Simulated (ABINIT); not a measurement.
Runs of ABINIT 10.8.3 (patched build) on SiC (Moissanite 3C). Symmetry: F-43m, No. 216, cubic system. Conventional cell: a = 4.358 Å, b = 4.358 Å, c = 4.358 Å, α = 90.00°, β = 90.00°, γ = 90.00°. Si (site symmetry -43m) has 4 C at 1.89 Å as nearest neighbours. C (site symmetry -43m) has 4 Si at 1.89 Å as nearest neighbours. 

```tsv
task	level	potentials or basis	cutoff (eV)	fine-grid cutoff	gap on the mesh (eV)	pressure (GPa)	V0 of scaled cells (Å³/atom)	B0 (GPa)
band structure	RPBE	PseudoDojo NC SR PBE v0.4.1 standard	1116	-	1.42	4.1	-	-
band structure	SOGGA	PseudoDojo NC SR PBEsol v0.4.1 standard	1116	-	1.14	-1.6	-	-
band structure	HLE16	JTH PAW PBE v2.0	544	1088.46 eV	2.14	-43.2	-	-
equation of state	BP86	JTH PAW PBE v2.0	544	1088.46 eV	-	-	10.55	209
band structure	r2SCAN	PseudoDojo NC SR PBE v0.4.1 standard	1333	-	1.61	3.6	-	-
band structure	LDA-PZ	PseudoDojo NC SR LDA v0.4.1 standard	1116	-	1.32	-4.7	-	-
equation of state	RPBE	PseudoDojo NC SR PBE v0.4.1 standard	1116	-	-	-	10.55	208
equation of state	PBE	JTH PAW PBE v2.0	544	1088.46 eV	-	-	(c)	213
band structure	LDA-PZ	JTH PAW LDA v2.0	544	1088.46 eV	1.31	-4.4	-	-
band structure	r2SCAN	SPMS NC PBE v1.0	1088	-	1.61	3.6	-	-
band structure	SCAN	SG15 NC PBE v1.2	1333	-	(b)	(a)	-	-
equation of state	PBEsol	PseudoDojo NC SR PBEsol v0.4.1 standard	1116	-	-	-	10.34	221
```

Alike in all rows: no spin polarisation; cell as given; k mesh 10 × 10 × 10; smearing fermi-dirac 0.05 eV.

Question: Estimate the missing entries.

Answer: (a) 1.2; (b) 1.69; (c) 10.48.

Caveats: the potentials were made for another functional, which shifts forces and pressure (some runs); pressures at fixed basis lie under the slope of the energies (some runs); a meta-GGA on norm-conserving files made for a GGA shifts volumes by about 1 % (some runs); a meta-GGA on potentials with a model core is unreliable (some runs); the cell as given lies far from equilibrium (some runs); the potentials were made for a functional far from this one (some runs); so large a pressure means that the cell lies far from this level's equilibrium, or that cutoff or potentials fall short (some runs).

Timing: 12 timed runs behind this (inputs of 2 atoms) took 13 s to 6.8 min of wall time each (median 43 s), on one thread of AMD EPYC 9R45 (Zen 5) or Arm Neoverse V2. Of these: LDA-PZ band structure (2 runs), 13 to 22 s each; RPBE band structure, 22 s; SOGGA band structure, 41 s; BP86 equation of state, 46 s; RPBE equation of state, 94 s; r2SCAN band structure (2 runs), 4.5 to 6.8 min each. Launch command: `abinit run.abi > log 2>&1`. This isn't a like-for-like benchmark. The hosts were shared with other jobs, which can slow a run.
